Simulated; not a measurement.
**CuCl: spectra, masses and deformation potentials**

Aim: levels on a fine mesh, and what follows from them: optical spectra of independent particles, band edges or the Fermi surface. Runs: reference run (LAPW); unstrained (LAPW); under -2 GPa (LAPW); under 2 GPa (LAPW); under 4 GPa (LAPW); under 7 GPa (LAPW); under 10 GPa (LAPW); under 15 GPa (LAPW). Companion runs by PAW are cited.

Method: DFT LDA, all-electron LAPW, scalar-relativistic unless said.

### 1 The starting structure

Symmetry: P6_3mc, No. 186, hexagonal system. The conventional cell has a = 3.657 Å, b = 3.657 Å, c = 6.093 Å, α = 90.00°, β = 90.00°, γ = 120.00°. Cu (site symmetry 3m) is surrounded by 4 Cl at 2.24 to 2.26 Å. Cl (site symmetry 3m) has 4 Cu at 2.24 to 2.26 Å as nearest neighbours.

Coordinates:

```
Cu Cl
1.0
     3.65670    0.00000    0.00000
    -1.82835    3.16679    0.00000
     0.00000    0.00000    6.09266
Cu Cl
2 2
Direct
  0.33333 0.66667 0.00882
  0.66667 0.33333 0.50882
  0.33333 0.66667 0.37618
  0.66667 0.33333 0.87618
```

Cartesian axes are those of the input's lattice vectors. The structure goes back to a database entry.

### 2 Reference run, fine mesh, LAPW

Contents of input.yaml:

```yaml
crystal:
  lattice:
    - [3.65669942221, 0.0, 0.0]
    - [-1.8283497111, 3.16679459364, 0.0]
    - [0.0, 0.0, 6.0926637018]
  atoms:
    - { symbol: Cu, position: [0.333333333333, 0.666666666667, 0.008816975478] }
    - { symbol: Cu, position: [0.666666666667, 0.333333333333, 0.508816975478] }
    - { symbol: Cl, position: [0.333333333333, 0.666666666667, 0.376183024522] }
    - { symbol: Cl, position: [0.666666666667, 0.333333333333, 0.876183024522] }
kpoints:
  mp_grid: { grid: [8, 8, 4] }
scf:
  occupations: { method: fixed }
hamiltonian:
  xc: lda
  pseudopotentials: { kind: all_electron, lapw: { basis_error: 0.001 } }
output:
  forces: true
  stress: true
  eigenvalues: true
  eigenstates:
    nscf_kmesh: { grid: [12, 12, 6] }
    de_dk: true
    e_range: [-9, 10.6761947152]
checkpoint:
  write: ck
  write_wavefunctions: false
```

Command:

```bash
$ dft run input.yaml --threads 1 --pin off --max-ram 3072MiB --backend cpu --events-out ev --progress --plain --runs-dir out
```

Log, cut to the lines that bear on the results:

```text
LAPW: plane waves up to 9.099 Å⁻¹, error target 1.0e-3 eV per atom; small_component_spin mean_spin; Cl in spheres of 0.997 Å, 15 of its electrons in bands, Dirac shells []; Cu in spheres of 1.242 Å, 19 of its electrons in bands, Dirac shells [] (how accurate: [...]
Pseudopotentials: kind: all_electron
Pseudopotential: Cu, LAPW, valence charge 19, lapw/all_electron/scalar/gaussian/Cu, Koelling and Harmon's equation, gaussian nucleus
Pseudopotential: Cl, LAPW, valence charge 15, lapw/all_electron/scalar/gaussian/Cl, Koelling and Harmon's equation, gaussian nucleus
Functional definition: SPW92
[...]
davidson cushion auto → on  (no smearing: the cushion is to keep the highest requested band from converging to the state above it; pin scf.eigensolver.cushion to override)
Crystal: 4 atoms, lattice volume = 70.553 Å³
Basis set: ecut = 315.4622245691436 eV, 893 PW (Γ), exchange–correlation at level 2
Bands: 41, of which v1, the nominal top of the filled ones, is band 34 counted from 1 (33 counted from 0)
Symmetry: 12 space group operations
Space group: P63mc (ITA 186), of the structure as read, at distance tolerance 4.1e-5 Å
k-points: 30 of 256 (time reversal used)
[...]
SCF iter   1: F=—  HF=-114977.402619 eV  |F-HF|=—  |Δ(HF+E_count)|=         —  Δρ=2.76e-2  dr2=6.30e-1  ethr=9.22e-4  ⟨swp⟩=2.0  Hψ=8434  notcnv=0
[...]
the basis was enlarged: its passes take 2.2 MiB over the memory plan, 1 of 1 planned eigensolver slots
[...]
SCF iter  14: F=-114976.797975 eV  HF=-114976.797975 eV  |F-HF|=7.28e-11  |Δ(HF+E_count)|=  7.28e-11  Δρ=1.80e-8  dr2=3.00e-13  ethr=6.28e-12 (applied; sched 1.00e-12)  ⟨swp⟩=2.0  Hψ=3570  notcnv=0
[...]
NSCF: frozen V_eff on 76 k-points
SCF converged after 14 iterations
Free energy (F): -114976.797975 eV
[...]
E sigma→0 (E₀):  -114976.797975 eV
Fermi energy:    8.959649 eV
[...]
--- Forces (eV/Å), atoms counted from 1 ---
  atom   1  Cu     0.00000000    -0.00000000     0.00008649
  atom   2  Cu    -0.00000000     0.00000000     0.00008649
  atom   3  Cl     0.00000000    -0.00000000    -0.00008643
  atom   4  Cl    -0.00000000     0.00000000    -0.00008643
[...]
--- Stress (GPa, compression-positive) ---
        0.040593       0.000000      -0.000000
        0.000000       0.040593      -0.000000
       -0.000000      -0.000000       0.036762
  P = ⅓ Tr σ = 0.0393 GPa (0.393 kbar)
--- Band table (eV; the first three rows and the last of 30) ---
[...]
--- Fermi surface from the table of eigenstates not read: on its mesh, or on one of the eight of every second point, the electrons fill whole bands (an insulator's do; a metal wants a denser output.eigenstates.nscf_kmesh) ---
```

Wall time 47 s (1 thread of Intel Xeon 6975P-C (Granite Rapids), shared host); peak memory 0.46 GiB.

On the fine mesh the gap is 0.681 eV and the least direct gap 0.681 eV.

### 3 Reference run, band extrema, LAPW

Contents of input.yaml:

```yaml
crystal:
  lattice:
    - [3.65669942221, 0.0, 0.0]
    - [-1.8283497111, 3.16679459364, 0.0]
    - [0.0, 0.0, 6.0926637018]
  atoms:
    - { symbol: Cu, position: [0.333333333333, 0.666666666667, 0.008816975478] }
    - { symbol: Cu, position: [0.666666666667, 0.333333333333, 0.508816975478] }
    - { symbol: Cl, position: [0.333333333333, 0.666666666667, 0.376183024522] }
    - { symbol: Cl, position: [0.666666666667, 0.333333333333, 0.876183024522] }
kpoints:
  mp_grid: { grid: [8, 8, 4] }
scf:
  occupations: { method: fixed }
hamiltonian:
  xc: lda
  pseudopotentials: { kind: all_electron, lapw: { basis_error: 0.001 } }
output:
  eigenstates:
    kpoints:
      - [0.0, 0.0, 0.0]
      - [0.002909909, -0.001454954, 0.0]
      - [0.005819818, -0.002909909, 0.0]
      - [0.011639636, -0.005819818, 0.0]
      - [0.0, 0.002520055, 0.0]
      - [0.0, 0.00504011, 0.0]
      - [0.0, 0.01008022, 0.0]
      - [0.0, 0.0, 0.004848388]
      - [0.0, 0.0, 0.009696775]
      - [0.0, 0.0, 0.019393551]
      - [0.002057616, 0.00075314, 0.0]
      - [0.004115233, 0.00150628, 0.0]
      - [0.008230465, 0.003012559, 0.0]
      - [0.002057616, -0.001028808, 0.003428328]
      - [0.004115233, -0.002057616, 0.006856656]
      - [0.008230465, -0.004115233, 0.013713311]
      - [0.0, 0.001781948, 0.003428328]
      - [0.0, 0.003563896, 0.006856656]
      - [0.0, 0.007127792, 0.013713311]
      - [0.001680037, 0.000614936, 0.002799218]
      - [0.003360073, 0.001229872, 0.005598436]
      - [0.006720147, 0.002459744, 0.011196872]
      - [0.0, 0.0, 0.0]
      - [0.002909909, -0.001454954, 0.0]
      - [0.005819818, -0.002909909, 0.0]
      - [0.011639636, -0.005819818, 0.0]
      - [0.0, 0.002520055, 0.0]
      - [0.0, 0.00504011, 0.0]
      - [0.0, 0.01008022, 0.0]
      - [0.0, 0.0, 0.004848388]
      - [0.0, 0.0, 0.009696775]
      - [0.0, 0.0, 0.019393551]
      - [0.002057616, 0.00075314, 0.0]
      - [0.004115233, 0.00150628, 0.0]
      - [0.008230465, 0.003012559, 0.0]
      - [0.002057616, -0.001028808, 0.003428328]
      - [0.004115233, -0.002057616, 0.006856656]
      - [0.008230465, -0.004115233, 0.013713311]
      - [0.0, 0.001781948, 0.003428328]
      - [0.0, 0.003563896, 0.006856656]
      - [0.0, 0.007127792, 0.013713311]
      - [0.001680037, 0.000614936, 0.002799218]
      - [0.003360073, 0.001229872, 0.005598436]
      - [0.006720147, 0.002459744, 0.011196872]
    de_dk: true
    e_range: [-3, 3.681205223802]
checkpoint:
  read: ck
  post_process_only: true
```

Command:

```bash
$ dft run input.yaml --threads 1 --pin off --max-ram 3072MiB --backend cpu --events-out ev --progress --plain --runs-dir out
```

Log, cut to the lines that bear on the results:

```text
LAPW: plane waves up to 9.099 Å⁻¹, error target 1.0e-3 eV per atom; small_component_spin mean_spin; Cl in spheres of 0.997 Å, 15 of its electrons in bands, Dirac shells []; Cu in spheres of 1.242 Å, 19 of its electrons in bands, Dirac shells [] (how accurate: [...]
[... 4 set-up lines as earlier in the session ...]
[...]
Crystal: 4 atoms, lattice volume = 70.553 Å³
Basis set: ecut = 315.4622245691436 eV, 893 PW (Γ), exchange–correlation at level 2
Bands: 41, of which v1, the nominal top of the filled ones, is band 34 counted from 1 (33 counted from 0)
[... 2 set-up lines as earlier in the session ...]
k-points: 30 of 256 (time reversal used)
[...]
Stability of the state it starts from, as read at its close in the unpolarized treatment: not read negative (Ritz values of 1 − χ₀K, real part plus size of imaginary part, from 1.0 to 1.0, by its mixing steps under the symmetry group of the SCF that read it)
[...]
NSCF: frozen V_eff on 30 k-points
the basis was enlarged: its passes take 2.2 MiB over the memory plan, 1 of 1 planned eigensolver slots
SCF 1: post-processed at a frozen density
NSCF: frozen V_eff on 44 k-points
post-processed at a frozen density (a non-self-consistent diagonalisation pass)
Frozen density: held to its close (this run's Kohn–Sham map moves it by 0.670 times the closing residual that it is held to, a close tighter than 2.5e-8 e/Å³ being held as that figure; up to 4 times is held)
Free energy (F): -114976.797975 eV
[...]
E sigma→0 (E₀):  -114976.797975 eV
Fermi energy:    8.959649 eV
[...]
--- Band table (eV; the first three rows and the last of 30) ---
[...]
```

Wall time 19 s (1 thread of Intel Xeon 6975P-C (Granite Rapids), shared host); peak memory 0.42 GiB.

Band extrema and masses (electron masses, negative for holes; branches count from the edge):

```
      side  k  valleys  level (eV)  direction  branch    mass
conduction  Γ        1       0.681        100       1   0.219
conduction  Γ        1       0.681        010       1   0.219
conduction  Γ        1       0.681        001       1   0.189
conduction  Γ        1       0.681        110       1   0.219
conduction  Γ        1       0.681        111       1   0.208
   valence  Γ        1       0.000        100       1  -2.894
   valence  Γ        1       0.000        100       2  -0.319
   valence  Γ        1      -0.074        100       3  -3.266
   valence  Γ        1       0.000        010       1  -2.894
   valence  Γ        1       0.000        010       2  -0.319
   valence  Γ        1      -0.074        010       3  -3.266
   valence  Γ        1       0.000        001       1  -1.836
   valence  Γ        1       0.000        001       2  -1.836
   valence  Γ        1      -0.074        001       3  -0.261
   valence  Γ        1       0.000        110       1  -2.894
   valence  Γ        1       0.000        110       2  -0.319
   valence  Γ        1      -0.074        110       3  -3.266
   valence  Γ        1       0.000        111       1  -2.427
   valence  Γ        1       0.000        111       2  -0.441
   valence  Γ        1      -0.074        111       3  -0.673
```

### 4 Unstrained, LAPW

Contents of input.yaml:

```yaml
crystal:
  lattice:
    - [3.65669942221, 0.0, 0.0]
    - [-1.8283497111, 3.16679459364, 0.0]
    - [0.0, 0.0, 6.0926637018]
  atoms:
    - { symbol: Cu, position: [0.333333333333, 0.666666666667, 0.008816975478] }
    - { symbol: Cu, position: [0.666666666667, 0.333333333333, 0.508816975478] }
    - { symbol: Cl, position: [0.333333333333, 0.666666666667, 0.376183024522] }
    - { symbol: Cl, position: [0.666666666667, 0.333333333333, 0.876183024522] }
kpoints:
  mp_grid: { grid: [8, 8, 4] }
scf:
  occupations: { method: fixed }
  convergence: { dr2_threshold: 1.0e-10 }
hamiltonian:
  xc: lda
  pseudopotentials: { kind: all_electron, lapw: { basis_error: 0.0005 } }
output:
  forces: true
  stress: true
  eigenstates:
    kpoints:
      - [0.0, 0.0, 0.0]
      - [0.0, 0.0, -0.5]
      - [-0.5, 0.0, 0.0]
      - [-0.5, 0.5, 0.0]
      - [0.0, -0.5, 0.0]
      - [-0.5, 0.0, -0.5]
      - [-0.5, 0.5, -0.5]
      - [0.0, -0.5, -0.5]
  eigenvalues: true
```

Command:

```bash
$ dft run input.yaml --threads 1 --pin off --max-ram 3072MiB --backend cpu --events-out ev --progress --plain --runs-dir out
```

Log, cut to the lines that bear on the results:

```text
LAPW: plane waves up to 9.461 Å⁻¹, error target 5.0e-4 eV per atom; small_component_spin mean_spin; Cl in spheres of 0.999 Å, 15 of its electrons in bands, Dirac shells []; Cu in spheres of 1.239 Å, 19 of its electrons in bands, Dirac shells [] (how accurate: [...]
[... 4 set-up lines as earlier in the session ...]
[...]
davidson cushion auto → on  (no smearing: the cushion is to keep the highest requested band from converging to the state above it; pin scf.eigensolver.cushion to override)
Crystal: 4 atoms, lattice volume = 70.553 Å³
[...]
the basis was enlarged: its passes take 245.7 KiB over the memory plan, 1 of 1 planned eigensolver slots
[...]
SCF iter  12: F=-114976.798690 eV  HF=-114976.798690 eV  |F-HF|=4.37e-11  |Δ(HF+E_count)|=  3.20e-10  Δρ=1.35e-7  dr2=2.10e-11  ethr=6.28e-12 (applied; sched 1.00e-12)  ⟨swp⟩=2.0  Hψ=3570  notcnv=0
[...]
NSCF: frozen V_eff on 8 k-points
SCF converged after 12 iterations
Free energy (F): -114976.798690 eV
[...]
E sigma→0 (E₀):  -114976.798690 eV
Fermi energy:    8.959620 eV
[...]
--- Forces (eV/Å), atoms counted from 1 ---
  atom   1  Cu     0.00000000     0.00000000     0.00008460
  atom   2  Cu     0.00000000     0.00000000     0.00008460
  atom   3  Cl    -0.00000000    -0.00000000    -0.00008462
  atom   4  Cl     0.00000000     0.00000000    -0.00008462
[...]
--- Stress (GPa, compression-positive) ---
        0.039623       0.000000      -0.000000
        0.000000       0.039623      -0.000000
       -0.000000      -0.000000       0.035549
  P = ⅓ Tr σ = 0.0383 GPa (0.383 kbar)
--- Band table (eV; the first three rows and the last of 30) ---
[...]
```

Wall time 31 s (1 thread of Intel Xeon 6975P-C (Granite Rapids), shared host); peak memory 0.47 GiB.

Gap on the 8×8×4 mesh: 0.6812 eV.

### 5 Under -2 GPa, LAPW

Contents of input.yaml:

```yaml
crystal:
  lattice:
    - [3.69900299879, 0.0, 0.0]
    - [-1.84950149939, 3.20343056563, 0.0]
    - [0.0, 0.0, 6.13215057097]
  atoms:
    - { symbol: Cu, position: [0.333333333333, 0.666666666667, 0.008004362701] }
    - { symbol: Cu, position: [0.666666666667, 0.333333333333, 0.508004362701] }
    - { symbol: Cl, position: [0.333333333333, 0.666666666667, 0.376995637299] }
    - { symbol: Cl, position: [0.666666666667, 0.333333333333, 0.876995637299] }
kpoints:
  mp_grid: { grid: [8, 8, 4] }
scf:
  occupations: { method: fixed }
  convergence: { dr2_threshold: 1.0e-10 }
hamiltonian:
  xc: lda
  pseudopotentials: { kind: all_electron, lapw: { basis_error: 0.0005 } }
output:
  forces: true
  stress: true
  eigenstates:
    kpoints:
      - [0.0, 0.0, 0.0]
      - [0.0, 0.0, -0.5]
      - [-0.5, 0.0, 0.0]
      - [-0.5, 0.5, 0.0]
      - [0.0, -0.5, 0.0]
      - [-0.5, 0.0, -0.5]
      - [-0.5, 0.5, -0.5]
      - [0.0, -0.5, -0.5]
  eigenvalues: true
```

Command:

```bash
$ dft run input.yaml --threads 1 --pin off --max-ram 3072MiB --backend cpu --events-out ev --progress --plain --runs-dir out
```

Log, cut to the lines that bear on the results:

```text
LAPW: plane waves up to 9.347 Å⁻¹, error target 5.0e-4 eV per atom; small_component_spin mean_spin; Cl in spheres of 1.011 Å, 15 of its electrons in bands, Dirac shells []; Cu in spheres of 1.252 Å, 19 of its electrons in bands, Dirac shells [] (how accurate: [...]
[... 4 set-up lines as earlier in the session ...]
[...]
davidson cushion auto → on  (no smearing: the cushion is to keep the highest requested band from converging to the state above it; pin scf.eigensolver.cushion to override)
Crystal: 4 atoms, lattice volume = 72.663 Å³
[...]
the basis was enlarged: its passes take 245.7 KiB over the memory plan, 1 of 1 planned eigensolver slots
[...]
SCF iter  12: F=-114976.785570 eV  HF=-114976.785570 eV  |F-HF|=5.82e-11  |Δ(HF+E_count)|=  1.75e-10  Δρ=1.46e-7  dr2=2.56e-11  ethr=6.29e-12 (applied; sched 1.00e-12)  ⟨swp⟩=2.0  Hψ=3570  notcnv=0
[...]
NSCF: frozen V_eff on 8 k-points
SCF converged after 12 iterations
Free energy (F): -114976.785570 eV
[...]
E sigma→0 (E₀):  -114976.785570 eV
Fermi energy:    8.515519 eV
[...]
--- Forces (eV/Å), atoms counted from 1 ---
  atom   1  Cu    -0.00000000     0.00000000    -0.00043792
  atom   2  Cu    -0.00000000    -0.00000000    -0.00043792
  atom   3  Cl    -0.00000000     0.00000000     0.00043794
  atom   4  Cl    -0.00000000    -0.00000000     0.00043794
[...]
--- Stress (GPa, compression-positive) ---
       -1.972267      -0.000000      -0.000000
       -0.000000      -1.972267       0.000000
       -0.000000       0.000000      -1.970841
  P = ⅓ Tr σ = -1.9718 GPa (-19.718 kbar)
--- Band table (eV; the first three rows and the last of 30) ---
[...]
```

Run time: 31 s. Hardware: 1 thread of Intel Xeon 6975P-C (Granite Rapids), shared host; peak memory 0.48 GiB.

Gap on the 8×8×4 mesh: 0.6103 eV.

### 6 Under 2 GPa, LAPW

Contents of input.yaml:

```yaml
crystal:
  lattice:
    - [3.61862610126, 0.0, 0.0]
    - [-1.80931305063, 3.13382213049, 0.0]
    - [0.0, 0.0, 6.06328971463]
  atoms:
    - { symbol: Cu, position: [0.333333333333, 0.666666666667, 0.009721105603] }
    - { symbol: Cu, position: [0.666666666667, 0.333333333333, 0.509721105603] }
    - { symbol: Cl, position: [0.333333333333, 0.666666666667, 0.375278894397] }
    - { symbol: Cl, position: [0.666666666667, 0.333333333333, 0.875278894397] }
kpoints:
  mp_grid: { grid: [8, 8, 4] }
scf:
  occupations: { method: fixed }
  convergence: { dr2_threshold: 1.0e-10 }
hamiltonian:
  xc: lda
  pseudopotentials: { kind: all_electron, lapw: { basis_error: 0.0005 } }
output:
  forces: true
  stress: true
  eigenstates:
    kpoints:
      - [0.0, 0.0, 0.0]
      - [0.0, 0.0, -0.5]
      - [-0.5, 0.0, 0.0]
      - [-0.5, 0.5, 0.0]
      - [0.0, -0.5, 0.0]
      - [-0.5, 0.0, -0.5]
      - [-0.5, 0.5, -0.5]
      - [0.0, -0.5, -0.5]
  eigenvalues: true
```

Command:

```bash
$ dft run input.yaml --threads 1 --pin off --max-ram 3072MiB --backend cpu --events-out ev --progress --plain --runs-dir out
```

Log, cut to the lines that bear on the results:

```text
LAPW: plane waves up to 9.566 Å⁻¹, error target 5.0e-4 eV per atom; small_component_spin mean_spin; Cl in spheres of 0.989 Å, 15 of its electrons in bands, Dirac shells []; Cu in spheres of 1.227 Å, 19 of its electrons in bands, Dirac shells [] (how accurate: [...]
[... 4 set-up lines as earlier in the session ...]
[...]
davidson cushion auto → on  (no smearing: the cushion is to keep the highest requested band from converging to the state above it; pin scf.eigensolver.cushion to override)
Crystal: 4 atoms, lattice volume = 68.758 Å³
[...]
the basis was enlarged: its passes take 245.7 KiB over the memory plan, 1 of 1 planned eigensolver slots
[...]
SCF iter  12: F=-114976.787311 eV  HF=-114976.787311 eV  |F-HF|=1.60e-10  |Δ(HF+E_count)|=  1.46e-11  Δρ=1.27e-7  dr2=1.79e-11  ethr=6.27e-12 (applied; sched 1.00e-12)  ⟨swp⟩=2.0  Hψ=3570  notcnv=0
[...]
NSCF: frozen V_eff on 8 k-points
SCF converged after 12 iterations
Free energy (F): -114976.787311 eV
[...]
E sigma→0 (E₀):  -114976.787311 eV
Fermi energy:    9.357704 eV
[...]
--- Forces (eV/Å), atoms counted from 1 ---
  atom   1  Cu     0.00000000     0.00000000     0.00053160
  atom   2  Cu     0.00000000    -0.00000000     0.00053160
  atom   3  Cl    -0.00000000     0.00000000    -0.00053166
  atom   4  Cl    -0.00000000    -0.00000000    -0.00053166
[...]
--- Stress (GPa, compression-positive) ---
        2.044647      -0.000000       0.000000
       -0.000000       2.044647      -0.000000
        0.000000      -0.000000       2.049751
  P = ⅓ Tr σ = 2.0463 GPa (20.463 kbar)
--- Band table (eV; the first three rows and the last of 30) ---
[...]
```

Wall time 32 s (1 thread of Intel Xeon 6975P-C (Granite Rapids), shared host); peak memory 0.47 GiB.

Gap on the 8×8×4 mesh: 0.7473 eV.

### 7 Under 4 GPa, LAPW

Contents of input.yaml:

```yaml
crystal:
  lattice:
    - [3.58196791845, 0.0, 0.0]
    - [-1.79098395922, 3.10207521292, 0.0]
    - [0.0, 0.0, 6.04634087824]
  atoms:
    - { symbol: Cu, position: [0.333333333333, 0.666666666667, 0.010911312026] }
    - { symbol: Cu, position: [0.666666666667, 0.333333333333, 0.510911312026] }
    - { symbol: Cl, position: [0.333333333333, 0.666666666667, 0.374088687974] }
    - { symbol: Cl, position: [0.666666666667, 0.333333333333, 0.874088687974] }
kpoints:
  mp_grid: { grid: [8, 8, 4] }
scf:
  occupations: { method: fixed }
  convergence: { dr2_threshold: 1.0e-10 }
hamiltonian:
  xc: lda
  pseudopotentials: { kind: all_electron, lapw: { basis_error: 0.0005 } }
output:
  forces: true
  stress: true
  eigenstates:
    kpoints:
      - [0.0, 0.0, 0.0]
      - [0.0, 0.0, -0.5]
      - [-0.5, 0.0, 0.0]
      - [-0.5, 0.5, 0.0]
      - [0.0, -0.5, 0.0]
      - [-0.5, 0.0, -0.5]
      - [-0.5, 0.5, -0.5]
      - [0.0, -0.5, -0.5]
  eigenvalues: true
```

Command:

```bash
$ dft run input.yaml --threads 1 --pin off --max-ram 3072MiB --backend cpu --events-out ev --progress --plain --runs-dir out
```

Log, cut to the lines that bear on the results:

```text
LAPW: plane waves up to 9.669 Å⁻¹, error target 5.0e-4 eV per atom; small_component_spin mean_spin; Cl in spheres of 0.980 Å, 15 of its electrons in bands, Dirac shells []; Cu in spheres of 1.216 Å, 19 of its electrons in bands, Dirac shells [] (how accurate: [...]
[... 4 set-up lines as earlier in the session ...]
[...]
davidson cushion auto → on  (no smearing: the cushion is to keep the highest requested band from converging to the state above it; pin scf.eigensolver.cushion to override)
Crystal: 4 atoms, lattice volume = 67.184 Å³
[...]
the basis was enlarged: its passes take 245.7 KiB over the memory plan, 1 of 1 planned eigensolver slots
[...]
SCF iter  12: F=-114976.757567 eV  HF=-114976.757567 eV  |F-HF|=0.00e0  |Δ(HF+E_count)|=  1.60e-10  Δρ=1.25e-7  dr2=1.70e-11  ethr=6.27e-12 (applied; sched 1.00e-12)  ⟨swp⟩=2.0  Hψ=3570  notcnv=0
[...]
NSCF: frozen V_eff on 8 k-points
SCF converged after 12 iterations
Free energy (F): -114976.757567 eV
[...]
E sigma→0 (E₀):  -114976.757567 eV
Fermi energy:    9.721507 eV
[...]
--- Forces (eV/Å), atoms counted from 1 ---
  atom   1  Cu    -0.00000000    -0.00000000    -0.00065315
  atom   2  Cu     0.00000000     0.00000000    -0.00065315
  atom   3  Cl     0.00000000    -0.00000000     0.00065307
  atom   4  Cl    -0.00000000     0.00000000     0.00065307
[...]
--- Stress (GPa, compression-positive) ---
        4.048153      -0.000000      -0.000000
       -0.000000       4.048153       0.000000
       -0.000000       0.000000       4.070919
  P = ⅓ Tr σ = 4.0557 GPa (40.557 kbar)
--- Band table (eV; the first three rows and the last of 30) ---
[...]
```

It took 33 s on 1 thread of Intel Xeon 6975P-C (Granite Rapids), shared host; peak memory 0.47 GiB.

Gap on the 8×8×4 mesh: 0.8111 eV.

(Continued in part 2 of 2.)
